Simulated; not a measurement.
# Choice of functional: MnNi

```yaml
crystal:
  lattice:
    - [2.98000, 0.00000, 0.00000]
    - [0.00000, 2.98000, 0.00000]
    - [0.00000, 0.00000, 2.98000]
  atoms:
    - { symbol: Mn, position: [0.00000, 0.00000, 0.00000] }
    - { symbol: Ni, position: [0.50000, 0.50000, 0.50000] }
```

Atoms are numbered in the order listed.

The cell comes from COD entry 1523523, which wasn't checked; take it as a given geometry.

The magnetic state is the one reached from the start moments; no search over orders was made, so it needn't be the ground state.

One fixed cell is solved with several functionals by full-potential LAPW, scalar-relativistically. A positive pressure means that the functional wants a larger cell.

Sampling and basis: a Γ-centred 12×12×12 k mesh, Fermi–Dirac smearing of 0.05 eV, basis error target 1 meV/atom, spin-polarised from start moments Mn1 4, Ni2 1.5 μB.

```json
{"setting": "PBE", "P (GPa)": "-7.90", "spin moment on Mn1 (μB)": "3.67", "lowest spin-up level at Γ above −25 eV, from the valence-band top or, without a gap, the Fermi level (eV)": "-8.42"}
{"setting": "LDA", "P (GPa)": "?", "spin moment on Mn1 (μB)": "3.57", "lowest spin-up level at Γ above −25 eV, from the valence-band top or, without a gap, the Fermi level (eV)": "-8.39"}
{"setting": "PBEsol", "P (GPa)": "-14.87", "spin moment on Mn1 (μB)": "3.65", "lowest spin-up level at Γ above −25 eV, from the valence-band top or, without a gap, the Fermi level (eV)": "-8.46"}
{"setting": "r²SCAN", "P (GPa)": "-7.95", "spin moment on Mn1 (μB)": "?", "lowest spin-up level at Γ above −25 eV, from the valence-band top or, without a gap, the Fermi level (eV)": "-9.02"}
```

Question: Fill in "P (GPa)" for the row "LDA".

Answer: -21.26.

Question: Give the missing entry: row "r²SCAN", column "spin moment on Mn1 (μB)".

Answer: 3.95.

Cost: 4 timed runs behind this (inputs of 2 atoms) took 28 to 67 s of wall time each, on one thread (processor not recorded). The program was a development build.
